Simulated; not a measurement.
Runs of the program on BeS. Symmetry: F-43m, No. 216, cubic system. The conventional cell has a = 4.850 Å, b = 4.850 Å, c = 4.850 Å, α = 90.00°, β = 90.00°, γ = 90.00°. Around S (site symmetry -43m) lie 4 Be at 2.10 Å. Be (site symmetry -43m) is surrounded by 4 S at 2.10 Å.

```tsv
task	level	potentials or basis	k mesh	cutoff (eV)	basis error allowed	gap on the mesh (eV)	pressure (GPa)
band structure	r2SCAN	all-electron LAPW, scalar-relativistic	9 × 9 × 9	225	0.001 eV/atom	(b)	(a)
single point	PBE0	all-electron PAW datasets made for the crystal	6 × 6 × 6	310	-	4.77	0.2
single point	HSE06	all-electron PAW datasets made for the crystal	6 × 6 × 6	310	-	4.06	0.2
single point	PBE	all-electron PAW datasets made for the crystal	6 × 6 × 6	280	-	3.11	1.6
band structure	LDA	all-electron LAPW, scalar-relativistic	9 × 9 × 9	226	0.001 eV/atom	3.00	-3.2
```

Alike in all rows: no spin polarisation; cell as given; smearing fermi-dirac 0.05 eV.

**Question.** Estimate the missing entries.

**Answer.** (a) 1.2; (b) 3.66.

Caveats: the mesh misses the band edges, which the band path finds closer together (some runs).

The runs don't all hold the same shells in valence.

Timing: 5 timed runs behind this (inputs of 2 atoms) needed 1.8 to 27 s of wall time each (median 2.5 s), on one thread of AMD EPYC 9B45 (Zen 5) or Intel Xeon Platinum 8488C (Sapphire Rapids). Among them: PBE single point, 1.8 s; PBE0 single point, 27 s. Each time covers all that its run computed. The hosts were shared, so the times are rough. The program was a development build.
